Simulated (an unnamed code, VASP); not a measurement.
# Two plane-wave programs on CuI (Marshite)

File INCAR:

```
SYSTEM = CuI
  PREC = Accurate
  ENCUT = 600
  EDIFF = 1E-7
  ISMEAR = -1
  SIGMA = 0.05
  LREAL = .FALSE.
  LASPH = .TRUE.
  NELM = 100
  ALGO = Normal
  ISIF = 3
  LWAVE = .FALSE.
  LCHARG = .FALSE.
  GGA = RP
  IVDW = 12
  IBRION = 2
  NSW = 60
  EDIFFG = -0.01
```

KPOINTS

```
regular mesh
0
G
  8 8 8
  0 0 0
```

File POSCAR:

```
CuI
1.0
    0.0000000000      3.0315000000      3.0315000000
    3.0315000000      0.0000000000      3.0315000000
    3.0315000000      3.0315000000      0.0000000000
I Cu
1 1
Direct
    0.0000000000      0.0000000000      0.0000000000
    0.7500000000      0.7500000000      0.7500000000
```

The input input.yaml:

```yaml
crystal:
  lattice:
    - [0.0, 3.0315, 3.0315]
    - [3.0315, 0.0, 3.0315]
    - [3.0315, 3.0315, 0.0]
  atoms:
    - { symbol: I, position: [0.0, 0.0, 0.0] }
    - { symbol: Cu, position: [0.75, 0.75, 0.75] }
hamiltonian:
  xc: rpbe
  pseudopotentials: { kind: paw }
  dispersion: d3bj
kpoints:
  mp_grid: { grid: [8, 8, 8] }
scf:
  occupations: { method: fermi_dirac, width: 0.05 }
output:
  forces: true
  stress: true
relax:
  f_tol: 0.01
  max_steps: 40
  cell: { stress_tol: 0.05 }
```

Alike in both runs: task relaxation of cell and atoms; functional RPBE; dispersion D3(BJ); k mesh 8 × 8 × 8; occupations fermi-dirac, width 0.05 eV; no spin polarisation.

|  | VASP | unnamed code |
| --- | --- | --- |
| version | VASP 6.6.1 | unnamed code |
| potentials or method | VASP PAW PBE potentials, release 64 (I, Cu) | unnamed-code PAW |
| plane-wave cutoff (eV) | 600 | 420 |
| valence electrons in the cell | 18 | 36 |

```tsv
	VASP	unnamed code	unnamed code less VASP
relaxed volume (Å³/atom)	23.65	23.64	-0.007
relaxed cell length with the largest relative difference (Å)	4.059	4.059	-0.0004
energy change over the relaxation (meV/atom)	-107	-108	-1.1
```

The two sets of potentials don't hold the same shells in valence.

Caveats: the volume moved by over 15 %; the volume moved by -15 % from the deposited cell, more than functionals usually miss; the PAW data sets were made with another functional, which shifts forces and pressure a little (VASP); the plane-wave basis is chosen anew once the cell has moved, so the energies of steps on either side of that aren't comparable (unnamed code); the PAW data sets come from PBE, with cores solved anew for the run's functional, which leaves a small shift of forces and pressure (unnamed code).

Cost of the runs:

|  | VASP | unnamed code |
| --- | --- | --- |
| wall time | not given | 32 s |
| run on | 1 core | 2 threads |
| processor | Intel Xeon 6975P-C (Granite Rapids) | Intel Xeon at 2.5 GHz (Skylake/Cascade Lake) |
| launch command | `mpirun -np 1 vasp_std > vasp.out` | `dft run input.yaml --threads 2 --pin off --max-ram 5632MiB --backend cpu --events-out ev --progress --plain --runs-dir out` |

Each time is that of a single run on a shared host, so it is rough. The unnamed code's time covers its whole relaxation, of 5 steps. The unnamed code was a development build.
